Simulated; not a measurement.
# AlGa3N4: bowing of the gap in an alloy

AlGa3N4, P-43m, a = 4.465 Å. The structure is a Materials Project entry; whether it is the stable form wasn't checked. The program: r2SCAN, PAW, 500 eV, Γ-centred 6×6×6 mesh on 16 atoms, Gaussian smearing 0.02 eV; no spin polarisation. In replaces Ga on a share x of its sites in ordered cells of 16 atoms, relaxed within their symmetry; both ends keep this structure, and each row is the order of lowest energy at that x. The gap is read at the mesh points alone.

```
    x gap (eV)
0.000     2.817
0.167     2.190
0.500         ?
0.667     1.143
0.833     0.978
1.000     0.842
```

**Question.** Fit E(x) = (1 − x)E(0) + xE(1) − b x(1 − x) to the other rows and predict the missing gap.

**Answer.** With w = x(1 − x) and the drop under the straight line: x = 0.167, w = 0.1391, drop 0.297 eV; x = 0.667, w = 0.2221, drop 0.357 eV; x = 0.833, w = 0.1391, drop 0.194 eV. Σ w·drop / Σ w² gives b = 1.676 eV. At x = 0.500 the line stands at 1.830 eV and the form gives 1.411 eV. The run gave 1.405 eV, so the fit is 0.006 eV too high, within the rms miss on the fitted rows (0.044 eV). These are small ordered cells, whose bowing can differ much from a random alloy's.

Semilocal functionals give gaps under the measured ones; changes of the gap mostly carry over better.

Cost: 7 runs of about 76 core-minutes in all, on Arm Neoverse V1 (shared hosts).